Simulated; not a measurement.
Input and command of a calculation (plane waves; scalar-relativistic PAW potentials unless the input names others):

```yaml
crystal:
  lattice:
    - [2.7488179333, 0.0, 0.0]
    - [-1.3744089666, 2.3805461606, 0.0]
    - [0.0, 0.0, 2.5339005437]
  atoms:
    - { symbol: Mo, position: [0.0, 0.0, 0.5] }
basis:
  ecutwfc: 500
kpoints:
  mp_grid: { grid: [24, 24, 24] }
hamiltonian:
  xc: r2scan
scf:
  occupations: { method: gaussian, width: 0.15 }
  mixing: { algorithm: anderson, beta: 0.001, ndim: 1 }
  max_iter: 75
output:
  forces: true
  eigenvalues: true
  stress: true
```

```bash
dft run input.yaml --threads 1 --pin off --max-ram 2560MiB --backend cpu --events-out ev --progress --plain --runs-dir out
```

Abridged log:
```
Pseudopotentials: kind: paw
Pseudopotential: Mo, paw, valence charge 14, recommended cutoff 500 eV (meta_gga)
Functional definition: r2SCAN
Crystal: 1 atom, lattice volume = 16.581 Å³
Basis set: ecut = 500 eV, 405 PW (Γ), exchange–correlation on 96×96×80 points (64 copies of the dense FFT grid, shifted against one another)
Bands: 11, of which v1, the nominal top of the filled ones, is band 7 counted from 1 (6 counted from 0)
Symmetry: 24 space group operations
Space group: P6/mmm (ITA 191), of the structure as read, at distance tolerance 2.5e-5 Å
k-points: 793 of 13824
Initial density: superposition of atomic densities (neutral atoms: chi_scale 0, normalization atom), corrected by the library's trained network
Initial wavefunctions: pseudopotential atomic-orbital guess
Functional: x = r2scan, c = r2scan; τ floored in thin density (d = 2e-4 eV/Å³)
SCF iter   1: F=—  HF=-4966.667714 eV  |F-HF|=—  |Δ(HF+E_count)|=         —  Δρ=1.21e-2  dr2=1.50e-2  dr2_τ=1.48e-2  ethr=1.77e-3  ⟨swp⟩=5.0  Hψ=53170  notcnv=0
SCF iter   2: F=—  HF=-4966.670497 eV  |F-HF|=—  |Δ(HF+E_count)|=   2.78e-3  Δρ=1.22e-2  dr2=1.48e-2  dr2_τ=2.44e-4  ethr=1.07e-4  ⟨swp⟩=1.0  Hψ=15067  notcnv=0
SCF iter   3: F=—  HF=-4966.670541 eV  |F-HF|=—  |Δ(HF+E_count)|=   4.36e-5  Δρ=1.22e-2  dr2=1.48e-2  dr2_τ=2.39e-4  ethr=1.06e-4  ⟨swp⟩=1.0  Hψ=8720  notcnv=0
SCF iter   4: F=—  HF=-4966.670536 eV  |F-HF|=—  |Δ(HF+E_count)|=   4.69e-6  Δρ=1.22e-2  dr2=1.48e-2  dr2_τ=2.38e-4  ethr=1.06e-4  ⟨swp⟩=1.0  Hψ=8720  notcnv=0
SCF iter   5: F=—  HF=-4966.670529 eV  |F-HF|=—  |Δ(HF+E_count)|=   7.28e-6  Δρ=1.22e-2  dr2=1.47e-2  dr2_τ=2.37e-4  ethr=1.05e-4  ⟨swp⟩=1.0  Hψ=8720  notcnv=0
SCF iter   6: F=—  HF=-4966.670521 eV  |F-HF|=—  |Δ(HF+E_count)|=   7.75e-6  Δρ=1.22e-2  dr2=1.47e-2  dr2_τ=2.36e-4  ethr=1.05e-4  ⟨swp⟩=1.0  Hψ=8720  notcnv=0
SCF iter   7: F=—  HF=-4966.670513 eV  |F-HF|=—  |Δ(HF+E_count)|=   7.68e-6  Δρ=1.22e-2  dr2=1.47e-2  dr2_τ=2.36e-4  ethr=1.05e-4  ⟨swp⟩=1.0  Hψ=8720  notcnv=0
SCF iter   8: F=—  HF=-4966.670506 eV  |F-HF|=—  |Δ(HF+E_count)|=   7.78e-6  Δρ=1.22e-2  dr2=1.47e-2  dr2_τ=2.35e-4  ethr=1.05e-4  ⟨swp⟩=1.0  Hψ=8720  notcnv=0
   ...
SCF iter  29: F=-4966.662979 eV  HF=-4966.670349 eV  |F-HF|=7.37e-3  |Δ(HF+E_count)|=   7.27e-6  Δρ=1.19e-2  dr2=1.41e-2  dr2_τ=2.25e-4  ethr=1.01e-4  ⟨swp⟩=1.0  Hψ=8720  notcnv=0
SCF iter  30: F=-4966.662987 eV  HF=-4966.670342 eV  |F-HF|=7.35e-3  |Δ(HF+E_count)|=   7.26e-6  Δρ=1.19e-2  dr2=1.40e-2  dr2_τ=2.25e-4  ethr=1.00e-4  ⟨swp⟩=1.0  Hψ=8720  notcnv=0
SCF iter  31: F=-4966.662996 eV  HF=-4966.670334 eV  |F-HF|=7.34e-3  |Δ(HF+E_count)|=   7.24e-6  Δρ=1.19e-2  dr2=1.40e-2  dr2_τ=2.24e-4  ethr=7.14e-6  ⟨swp⟩=1.0  Hψ=20651  notcnv=0
Mixer restart at iter 31: flushing history
iteration 31: the SCF's residuals had fallen too slowly under its mixing. It goes on by minimising its free energy, and can end on another state than longer mixing would; under `scf.algorithm: density_mixing` no SCF does so, but by `scf.convergence.dm_fallback`
SCF iter  32: F=—  HF=-4966.668257 eV  |F-HF|=—  |Δ(HF+E_count)|=   2.08e-3  Δρ=4.10e-3  dr2=2.40e-3  dr2_τ=6.81e-4  ethr=7.14e-6  ⟨swp⟩=4.0  Hψ=89048  notcnv=0
SCF iter  33: F=—  HF=-4966.667307 eV  |F-HF|=—  |Δ(HF+E_count)|=   9.51e-4  Δρ=8.59e-4  dr2=1.49e-4  dr2_τ=1.12e-5  ethr=7.14e-6  ⟨swp⟩=3.1  Hψ=52659  notcnv=0
SCF iter  34: F=—  HF=-4966.667260 eV  |F-HF|=—  |Δ(HF+E_count)|=   4.67e-5  Δρ=3.46e-5  dr2=6.98e-8  dr2_τ=4.39e-8  ethr=7.14e-10  ⟨swp⟩=5.2  Hψ=47794  notcnv=0
SCF iter  35: F=-4966.667260 eV  HF=-4966.667260 eV  |F-HF|=1.82e-11  |Δ(HF+E_count)|=   4.87e-8  Δρ=1.09e-6  dr2=1.25e-10  dr2_τ=4.34e-11  ethr=4.98e-10  ⟨swp⟩=2.9  Hψ=28030  notcnv=0
SCF iter  36: F=-4966.667260 eV  HF=-4966.667260 eV  |F-HF|=1.64e-11  |Δ(HF+E_count)|=    0.00e0  Δρ=1.10e-6  dr2=1.26e-10  dr2_τ=4.47e-11  ethr=1.00e-12  ⟨swp⟩=1.0  Hψ=31727  notcnv=0
SCF 1 converged in 36 iterations: F = -4966.667260 eV  dr2 = 1.26e-10
SCF converged after 36 iterations
Free energy (F): -4966.667260 eV
Harris-Foulkes:  -4966.667260 eV  (|F-HF|=1.64e-11)
Internal energy: -4966.656491 eV  (E = F + TS)
E sigma→0 (E₀):  -4966.661876 eV
Entropy (-TS):   -0.010769 eV (-10.769 meV/atom)
Fermi energy:    19.573516 eV
--- Forces (eV/Å), atoms counted from 1 ---
  atom   1  Mo     0.00000000     0.00000000     0.00000000
--- Stress (GPa, compression-positive) ---
        0.707669       0.000000       0.000000
        0.000000       0.707669       0.000000
        0.000000       0.000000      -1.895078
  P = ⅓ Tr σ = -0.1599 GPa (-1.599 kbar)
```

One setting here is unusual or wrong in general: mixing far too weak (scf.mixing: not typed → {"algorithm": "anderson", "beta": 0.001, "ndim": 1}). For this cell it did little harm to the result: the run converged in 36 SCF iterations (reference: 6) with an energy at zero smearing within 0.01 meV/atom of the reference's, pressure -0.16 GPa, largest force 0.000 eV/Å, no gap on the mesh. A reference run from the same start on usual settings converged with pressure -0.16 GPa, largest force 0.000 eV/Å, no gap on the mesh.

The run took 47 s on 1 thread of Intel(R) Xeon(R) 6975P-C (Granite Rapids) (shared host), peak memory 0.76 GiB.